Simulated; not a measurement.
# ZrS (Fm-3m): convergence with wavefunction cutoff

Aim: find how far wavefunction cutoff must go before the results for ZrS settle, at PBE. This setting moves, with any that are tied to it; all else stays.

Everything below comes from runs of the program. Logs are shortened: lines on timing, memory, paths and dates and some standing lists are left out, and cuts for length are marked.

## Step 1: The structure

Symmetry: Fm-3m, No. 225, cubic system. Conventional cell: a = 5.250 Å, b = 5.250 Å, c = 5.250 Å, α = 90.00°, β = 90.00°, γ = 90.00°. Zr (site symmetry m-3m) is surrounded by 6 S at 2.62 Å. S (site symmetry m-3m) is surrounded by 6 Zr at 2.62 Å.

## Step 2: With wavefunction cutoff 400 eV

The input, input.yaml:

```yaml
crystal:
  lattice:
    - [0.0, 2.625, 2.625]
    - [2.625, 0.0, 2.625]
    - [2.625, 2.625, 0.0]
  atoms:
    - { symbol: Zr, position: [0.0, 0.0, 0.0] }
    - { symbol: S, position: [0.5, 0.5, 0.5] }
hamiltonian:
  xc: pbe
  pseudopotentials: { kind: nc, accuracy: stringent }
kpoints:
  mp_grid: { grid: [7, 7, 7] }
scf:
  occupations: { method: gaussian, width: 0.1 }
output:
  forces: true
  stress: true
  eigenvalues: true
basis:
  ecutwfc: "400 eV"
```

Potentials or basis: PseudoDojo stringent (PBE files).

Started as:

```
> dft run input.yaml --threads 2 --pin off --max-ram 5632MiB --backend cpu --events-out ev --progress --plain --runs-dir out
```

Wall time 0.44 s (2 threads of Arm Neoverse V1, shared host); peak memory 0.23 GiB.

Results:

```yaml
Free_energy: -1676.9766 eV
Pressure: -1.0 GPa
Band_gap_on_the_k_mesh: none (metal or under the smearing width)
```

## Step 3: With wavefunction cutoff 500 eV

input.yaml: that of step 2 with these lines changed.

```diff
@@ -20,2 +20,2 @@
 basis:
-  ecutwfc: "400 eV"
+  ecutwfc: "500 eV"
```

Potentials or basis: PseudoDojo stringent (PBE files).

Started as:

```
> dft run input.yaml --threads 2 --pin off --max-ram 5632MiB --backend cpu --events-out ev --progress --plain --runs-dir out
```

Wall time 0.58 s (2 threads of Arm Neoverse V1, shared host); peak memory 0.24 GiB.

What came out:

* Free energy: -1678.8334 eV
* Pressure: -1.6 GPa
* Band gap on the k mesh: none (metal or under the smearing width)

## Step 4: With wavefunction cutoff 600 eV

input.yaml: that of step 3 with these lines changed.

```diff
@@ -20,2 +20,2 @@
 basis:
-  ecutwfc: "500 eV"
+  ecutwfc: "600 eV"
```

Started as:

```
> dft run input.yaml --threads 2 --pin off --max-ram 5632MiB --backend cpu --events-out ev --progress --plain --runs-dir out
```

It took 0.76 s on 2 threads of Arm Neoverse V1, shared host; peak memory 0.25 GiB.

Results:

| Quantity | Value |
| --- | --- |
| Free energy | -1679.4677 eV |
| Pressure | -1.4 GPa |
| Band gap on the k mesh | none (metal or under the smearing width) |

## Step 5: With wavefunction cutoff 700 eV

input.yaml: that of step 4 with these lines changed.

```diff
@@ -20,2 +20,2 @@
 basis:
-  ecutwfc: "600 eV"
+  ecutwfc: "700 eV"
```

Started as:

```
> dft run input.yaml --threads 2 --pin off --max-ram 5632MiB --backend cpu --events-out ev --progress --plain --runs-dir out
```

It took 1 s on 2 threads of Arm Neoverse V1, shared host; peak memory 0.27 GiB.

Results:

```
Free energy            : -1679.6380 eV
Pressure               : -1.4 GPa
Band gap on the k mesh : none (metal or under the smearing width)
```

## Step 6: With wavefunction cutoff 850 eV

input.yaml: that of step 5 with these lines changed.

```diff
@@ -20,2 +20,2 @@
 basis:
-  ecutwfc: "700 eV"
+  ecutwfc: "850 eV"
```

Potentials or basis: PseudoDojo stringent (PBE files).

Started as:

```
> dft run input.yaml --threads 2 --pin off --max-ram 5632MiB --backend cpu --events-out ev --progress --plain --runs-dir out
```

Run time: 1.1 s. Hardware: 2 threads of Arm Neoverse V1, shared host; peak memory 0.28 GiB.

The run converged. Its results:

| Property | Result |
| --- | --- |
| Free energy | -1679.6742 eV |
| Pressure | -1.5 GPa |
| Band gap on the k mesh | none (metal or under the smearing width) |

## Step 7: With wavefunction cutoff 1000 eV

input.yaml: that of step 6 with these lines changed.

```diff
@@ -20,2 +20,2 @@
 basis:
-  ecutwfc: "850 eV"
+  ecutwfc: "1000 eV"
```

Started as:

```
> dft run input.yaml --threads 2 --pin off --max-ram 5632MiB --backend cpu --events-out ev --progress --plain --runs-dir out
```

It took 1.4 s on 2 threads of Arm Neoverse V1, shared host; peak memory 0.3 GiB.

The run converged. Its results:

| Quantity | Value |
| --- | --- |
| Free energy | -1679.6751 eV |
| Pressure | -1.5 GPa |
| Band gap on the k mesh | none (metal or under the smearing width) |

## Step 8: With wavefunction cutoff 1200 eV

input.yaml: that of step 7 with these lines changed.

```diff
@@ -20,2 +20,2 @@
 basis:
-  ecutwfc: "1000 eV"
+  ecutwfc: "1200 eV"
```

Started as:

```
> dft run input.yaml --threads 2 --pin off --max-ram 5632MiB --backend cpu --events-out ev --progress --plain --runs-dir out
```

Run time: 1.6 s. Hardware: 2 threads of Arm Neoverse V1, shared host; peak memory 0.35 GiB.

Results (log left out):

```
Free energy            : -1679.6756 eV
Pressure               : -1.5 GPa
Band gap on the k mesh : none (metal or under the smearing width)
```

## Step 9: With wavefunction cutoff 1400 eV

input.yaml: that of step 8 with these lines changed.

```diff
@@ -20,2 +20,2 @@
 basis:
-  ecutwfc: "1200 eV"
+  ecutwfc: "1400 eV"
```

Potentials or basis: PseudoDojo stringent (PBE files).

Started as:

```
> dft run input.yaml --threads 2 --pin off --max-ram 5632MiB --backend cpu --events-out ev --progress --plain --runs-dir out
```

It took 1.8 s on 2 threads of Arm Neoverse V1, shared host; peak memory 0.38 GiB.

The run converged. Its results:

```yaml
Free_energy: -1679.6758 eV
Pressure: -1.5 GPa
Band_gap_on_the_k_mesh: none (metal or under the smearing width)
```

## Step 10: With wavefunction cutoff 1700 eV

input.yaml: that of step 9 with these lines changed.

```diff
@@ -20,2 +20,2 @@
 basis:
-  ecutwfc: "1400 eV"
+  ecutwfc: "1700 eV"
```

Potentials or basis: PseudoDojo stringent (PBE files).

Started as:

```
> dft run input.yaml --threads 2 --pin off --max-ram 5632MiB --backend cpu --events-out ev --progress --plain --runs-dir out
```

The log of the run:

```text
Warning: The stringent table, which hamiltonian.pseudopotentials names, holds the potential of the library's standard table for Zr, S (one content_sha256, or a second file that the publisher made of the same generator input, which states another). The run takes no other species from the library, so that hamiltonian.pseudopotentials.accuracy: standard would change no potential of it. The deck needs no change, but a comparison with a run at hamiltonian.pseudopotentials.accuracy: standard does not test the potential of Zr, S. With hamiltonian.pseudopotentials.accuracy and source left out a run reads another potential of Zr, from this project's own files. To test it, run on another potential, such as that of hamiltonian.pseudopotentials: {kind: paw}
Warning: RAYON_NUM_THREADS=2 ignored (pool sized by the plan → 2); use --threads N
Engine: dft, aarch64-unknown-linux-gnu
Pseudopotentials: kind: nc
Pseudopotential: Zr, nc, valence charge 12, recommended cutoff 897.975746 eV (normal), Zr.nc.paw (PseudoDojo's, or run here from an input of PseudoDojo's; its table is named by hamiltonian.pseudopotentials.accuracy)
Pseudopotential: S, nc, valence charge 6, recommended cutoff 770 eV (normal), S.nc.paw (PseudoDojo's, or run here from an input of PseudoDojo's; its table is named by hamiltonian.pseudopotentials.accuracy)
Functional definition: PBE
  parameter kappa = 0.804
  parameter beta = 0.06672455060314922
  exchange = pbe_x(kappa = kappa, mu = beta*pi^2/3)
  correlation = pbe_c(beta = beta)
Crystal: 2 atoms, lattice volume = 36.176 Å³
Basis set: ecut = 1700 eV, 5769 PW (Γ), exchange–correlation on 100×100×100 points (8 copies of the dense FFT grid, shifted against one another)
Bands: 13, of which v1, the nominal top of the filled ones, is band 9 counted from 1 (8 counted from 0)
Symmetry: 48 space group operations
Space group: Fm-3m (ITA 225), of the structure as read, at distance tolerance 3.3e-5 Å
k-points: 20 of 343
Non-local potential: Zr, projectors of the file, l = 0: 2, l = 1: 2, l = 2: 2
Non-local potential: S, projectors of the file, l = 0: 2, l = 1: 2, l = 2: 2
Initial density: superposition of atomic densities (chi_scale 0.1, normalization cell, long waves kept (reshape's long-wave potential 0.00 eV rms))
Initial wavefunctions: pseudopotential atomic-orbital guess
Functional: x = pbe(κ = 0.804, μ = 0.2195149727645171), c = pbe(β = 0.06672455060314922)
SCF iter   1: F=—  HF=-1679.743437 eV  |F-HF|=—  |Δ(HF+E_count)|=         —  Δρ=2.70e-2  dr2=2.79e-1  ethr=3.10e-3  ⟨swp⟩=6.9  Hψ=4063  notcnv=0  defer=1
automatic band count: the SCF goes on with 17 bands, as 13 were too few: the levels above may hold too much charge
preconditioner: auto → Kerker (q_TF=auto, 2.429 Å⁻¹)  [metal: Δε(μ)=0.058 eV  Ē_g=11.257 eV  σ=0.100 eV  W_gap=0.31  n_scr=14 (ndim 8)  ℏωp=19.5 eV  f_vac=0.000  D(μ)=1.59/eV (n_scr^D=14)]
SCF iter   2: F=—  HF=-1679.683681 eV  |F-HF|=—  |Δ(HF+E_count)|=   5.98e-2  Δρ=1.21e-2  dr2=4.21e-2  ethr=1.55e-3  ⟨swp⟩=2.1  Hψ=558  notcnv=0  defer=49
SCF iter   3: F=—  HF=-1679.676020 eV  |F-HF|=—  |Δ(HF+E_count)|=   7.66e-3  Δρ=2.85e-3  dr2=1.92e-3  ethr=2.34e-4  ⟨swp⟩=2.4  Hψ=445  notcnv=0  defer=55
SCF iter   4: F=—  HF=-1679.676130 eV  |F-HF|=—  |Δ(HF+E_count)|=   1.10e-4  Δρ=4.48e-4  dr2=7.77e-5  ethr=1.07e-5  ⟨swp⟩=2.1  Hψ=389  notcnv=0  defer=55
SCF iter   5: F=—  HF=-1679.676113 eV  |F-HF|=—  |Δ(HF+E_count)|=   1.75e-5  Δρ=1.27e-4  dr2=4.35e-6  ethr=4.31e-7  ⟨swp⟩=2.3  Hψ=432  notcnv=0  defer=55
SCF iter   6: F=—  HF=-1679.676115 eV  |F-HF|=—  |Δ(HF+E_count)|=   2.00e-6  Δρ=1.80e-5  dr2=1.52e-7  ethr=2.42e-8  ⟨swp⟩=2.5  Hψ=402  notcnv=0  defer=55
SCF iter   7: F=-1679.676115 eV  HF=-1679.676115 eV  |F-HF|=9.46e-10  |Δ(HF+E_count)|=   3.79e-9  Δρ=3.24e-6  dr2=2.46e-9  ethr=5.56e-10  ⟨swp⟩=12.1  Hψ=2052  notcnv=0
SCF 1 converged in 7 iterations: F = -1679.676115 eV  dr2 = 2.46e-9
SCF converged after 7 iterations
Free energy (F): -1679.676115 eV
Harris-Foulkes:  -1679.676115 eV  (|F-HF|=9.46e-10)
Internal energy: -1679.667397 eV  (E = F + TS)
E sigma→0 (E₀):  -1679.671756 eV
Entropy (-TS):   -0.008718 eV (-4.359 meV/atom)
Fermi energy:    14.692299 eV
--- Per-component energies (eV) ---
  E_band       = -71.426241
  E_kinetic    = 502.860258
  E_local      = -871.351832  (includes V_loc(G=0)·N_el)
  E_nonlocal   = 183.902114
  E_hartree    = 212.482108
  E_xc         = -360.580580
  E_vxc        = -311.801081  (∫ρ·V_xc dr)
  E_ewald      = -1346.979466
  E_smearing   = -0.008718  (= −TS)
  E_closure    = -0.000000  (closes the sum)
  Σ components = -1679.676115   (vs F -1679.676115, Δ=0.00e0)
--- Forces (eV/Å), atoms counted from 1 ---
  atom   1  Zr    -0.00000000     0.00000000     0.00000000
  atom   2  S      0.00000000    -0.00000000    -0.00000000
  max |Σ_I F_I| component: 1.58e-30 eV/Å
--- Stress (GPa, compression-positive) ---
       -1.460597       0.000000       0.000000
        0.000000      -1.460597      -0.000000
        0.000000       0.000000      -1.460597
  P = ⅓ Tr σ = -1.4606 GPa (-14.606 kbar)
--- Band table (eV; the first three rows and the last of 20) ---
  k-point 0: bands = ["-35.3664", "-13.3264", "-13.3264", "-13.3264", "-1.1600", "11.1584", "11.1584", "11.1584", "13.3412", "13.3412", "13.3412", "14.0092", "14.0092", "16.5484", "21.9424", "26.7758", "26.7758"]
  k-point 1: bands = ["-35.3616", "-13.3929", "-13.3321", "-13.3321", "-0.9112", "9.9072", "10.3646", "10.3646", "13.7448", "13.7448", "13.7580", "15.1868", "15.1868", "17.6089", "22.6497", "25.5631", "25.8178"]
  k-point 2: bands = ["-35.3507", "-13.5379", "-13.3448", "-13.3448", "-0.2975", "8.0733", "9.3544", "9.3544", "14.4267", "14.7279", "14.7279", "17.4086", "17.4086", "18.9262", "22.6891", "23.4392", "23.4392"]
  k-point 19: bands = ["-35.3332", "-13.5238", "-13.5204", "-13.4225", "0.0064", "8.2677", "8.6828", "9.0517", "14.1768", "15.3411", "16.7565", "16.9312", "17.2221", "21.3330", "22.3033", "22.6758", "24.2581"]
```

It took 2.6 s on 2 threads of Arm Neoverse V1, shared host; peak memory 0.41 GiB.

Results:

```
Free energy            : -1679.6761 eV
Pressure               : -1.5 GPa
Band gap on the k mesh : none (metal or under the smearing width)
```

## Step 11: Result

| wavefunction cutoff | energy less the tightest run, at zero smearing (meV/atom) | pressure (GPa) | SCF cycles | CPU time (s) | peak memory (GiB) |
| --- | --- | --- | --- | --- | --- |
| 400 eV | 1349.73 | -0.97 | 6 | 0.77 | 0.23 |
| 500 eV | 421.37 | -1.55 | 7 | 1.1 | 0.24 |
| 600 eV | 104.18 | -1.41 | 7 | 1.4 | 0.25 |
| 700 eV | 19.07 | -1.44 | 7 | 1.9 | 0.27 |
| 850 eV | 0.97 | -1.46 | 7 | 2.2 | 0.28 |
| 1000 eV | 0.49 | -1.46 | 7 | 2.6 | 0.3 |
| 1200 eV | 0.25 | -1.46 | 7 | 3 | 0.35 |
| 1400 eV | 0.16 | -1.46 | 7 | 3.5 | 0.38 |
| 1700 eV | 0.00 | -1.46 | 7 | 5 | 0.41 |

Against the tightest run, the energy stays within 1 meV/atom from 850 eV on; the pressure stays within 0.1 GPa from 500 eV on. The tightest run that finished is the yardstick and may itself not be fully converged.
